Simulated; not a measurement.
## Charge transition levels of the Y on the Ga site in GaN, term by term

The calculation used an electronic-structure code, DFT PBE, scalar-relativistic, plane waves, PAW. (420 eV cutoff, 2×2×2 k-mesh, shifted by half a step, Gaussian smearing of 0.01 eV, collinear spin in charge +1, -1 alone)

Host crystal, relaxed:

```
Ga N
1.0
     0.00000    2.27424    2.27424
     2.27424    0.00000    2.27424
     2.27424    2.27424    0.00000
Ga N
1 1
Direct
  0.00000 0.00000 0.00000
  0.75000 0.75000 0.75000
```

The Y on the Ga site was set at (0.000, 0.000, 0.000) of the host cell, in a supercell of 32 sites (376 Å³), relaxed at fixed cell in each charge q. The host's Kohn–Sham gap is 1.54 eV and its static dielectric constant 11.0 (mean). For each charge: the supercell's free energy over the neutral one with q electrons exchanged at the valence band top, F(q) − F(0) + qE_v; the image-charge term; and the term that aligns the potential far from the defect with the host's.

| q | F(q) − F(0) + qE_v (eV) | image charge (eV) | alignment (eV) |
| --- | --- | --- | --- |
| +1 | -0.092 | 0.262 | 0.390 |
| 0 | 0.000 | 0.000 | 0.000 |
| -1 | 3.536 | 0.262 | -0.513 |

**Question.** Add the terms and find the levels between neighbouring charges, ε(q/q′) = [A(q′) − A(q)]/(q − q′), with and without the two corrections.

**Answer.** A(q): 0.559 eV for +1, 0.000 eV for 0, 3.285 eV for -1.
```tsv
level	corrected (eV over E_v)	uncorrected (eV)
(+1/0)	-0.56	0.09
(0/-1)	3.29	3.54
```

As a check, a point charge in a simple cubic cell of this volume has q²αe²/(2εL) = 0.257 q² eV (e² = 14.40 eV Å, α = 2.837, L = 7.22 Å); the shape of the real cell can change it somewhat. The term grows as q², so it pushes donor levels down and acceptor levels up. The program doubts the alignment for q = +1, -1, so levels beside it are uncertain by about that term.

**Question.** Which of these charges is lowest with the Fermi level at the valence band top, at mid-gap and at the conduction band bottom?

**Answer.** The line A(q) + qE_F that lies lowest gives the charge: 0 at E_F = 0.00 eV, 0 at E_F = 0.77 eV, 0 at E_F = 1.54 eV. (+1/0) and (0/-1) fall outside this Kohn–Sham gap, so the change of charge isn't reached within it; the real gap is usually wider and may hold a localised level, while a level that comes from a carrier in the host's bands only marks the band edge and moves with it. In charge +1, -1 the cell has partly filled levels, from a carrier spread over the host's bands, a defect level that the small cell broadens into a band, or a degenerate defect level that the symmetric start can't split, so the levels beside it are doubtful. In charge +1 the extra carrier may sit in the host's bands, sampled away from their edge; a term of -0.56 eV would put the level beside it at that edge (it also undoes corrections that don't apply to a spread carrier) and isn't included above. In charge -1 the extra carrier may sit in the host's bands, sampled away from their edge; a term of -1.74 eV would put the level beside it at that edge (it also undoes corrections that don't apply to a spread carrier) and isn't included above. Charges beyond those computed could lie lower near the band edges.

**Question.** The neutral defect forms at -0.76 eV with atoms taken from and returned to the elements. What are the formation energies at those three Fermi levels, and what share of sites would hold the defect at 1200 K with E_F at mid-gap, if the host still stood at that temperature?

**Answer.** E_f = E_f(0) + A(q) + qE_F = -0.76, -0.76, -0.76 eV. With E_f this low the dilute formula fails: it would go in as a solid solution, not as isolated defects, or these chemical potentials lie outside the host's range of stability. Both elements stand at their elemental potentials, a limit that the host or competing compounds often put out of reach. The small cell and the narrow Kohn–Sham gap leave errors of tenths of an eV or more.

This zinc-blende form isn't the usual stable structure of the compound.

Run times: 7 of the runs behind this (inputs of 2 to 32 atoms) took 4 to 49 s of wall time each (median 22 s), on 1 to 4 threads of Arm Neoverse V2 (where recorded). Of these: PBE single point, 6 s on 4 threads; PBE relaxation (3 runs), 22 to 49 s each on 4 threads. Launch command of the longest: `dft run input.yaml --threads 4 --pin off --max-ram 6144MiB --backend cpu --events-out ev --progress --plain --runs-dir out`. This isn't a like-for-like benchmark. Some machines were shared, so the times are rough. The program was a development build.
